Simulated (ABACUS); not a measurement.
CSO:

```
S O C
1.0
     3.29399    1.90179    2.02352
    -3.29399    1.90179    2.02352
     0.00000   -3.80357    2.02352
S O C
1 1 1
Cartesian
  0.0000 0.0000 3.2842
  0.0000 0.0000 6.0189
  0.0000 0.0000 4.8425
```

The cell comes from a database or a generator and needn't be the stable form of this composition.

```yaml
Program: ABACUS 3.10.1
Task: single point
Functional: PBEsol
Potentials_or_basis: PseudoDojo NC SR 0.4.1 PBEsol standard
Cutoff: 1143 eV
Density_cutoff: 4572 eV
Basis: plane waves
k_mesh: 7 × 7 × 7
Occupations: fermi-dirac, width 0.05 eV
Spin: no spin polarisation
```

On this cell: pressure -0.7 GPa; largest force 1.051 eV/Å; band gap on the k mesh 4.90 eV, indirect (least direct gap 5.03 eV).

The same run follows on a disturbed copy (atoms moved at random, drawn with an rms of 0.05 Å):

```
CELL_PARAMETERS angstrom
3.29399 1.90179 2.02352
-3.29399 1.90179 2.02352
0.00000 -3.80357 2.02352
ATOMIC_POSITIONS crystal
S 0.53721 0.54183 0.53875
O 0.98830 0.99803 0.99781
C 0.80369 0.80745 0.79619
```

Problem. What does the disturbed cell give?

Solution. The energy moves by +10.7 meV/atom; pressure -2.2 GPa; largest force 1.518 eV/Å; band gap on the k mesh 4.66 eV, indirect (least direct gap 4.79 eV).

Forces in eV/Å, atoms in the order of the input:
```
S    0.043  0.184  1.506
O    0.066  0.224 -0.446
C   -0.109 -0.408 -1.060
```

Stress tensor (GPa, compression positive):
```
-0.08 -0.01  0.01
-0.01 -0.11 -0.05
 0.01 -0.05 -6.29
```

Caveats: an odd mesh through Γ misses points on the zone boundary, where band edges often lie; forces of over 1 eV/Å show positions far from the minimum, so gaps and moduli don't describe the material at rest (some runs).

Of two timed runs behind this (PBEsol single point; inputs of 3 atoms), the shorter needed 38 s of wall time and the longer 2.2 min, on 4 MPI ranks of Intel Xeon at 2.5 GHz (Skylake/Cascade Lake). Launch command: `OMP_NUM_THREADS=1 mpirun -np 4 abacus > log`. The hosts were shared with other jobs, which can slow a run.
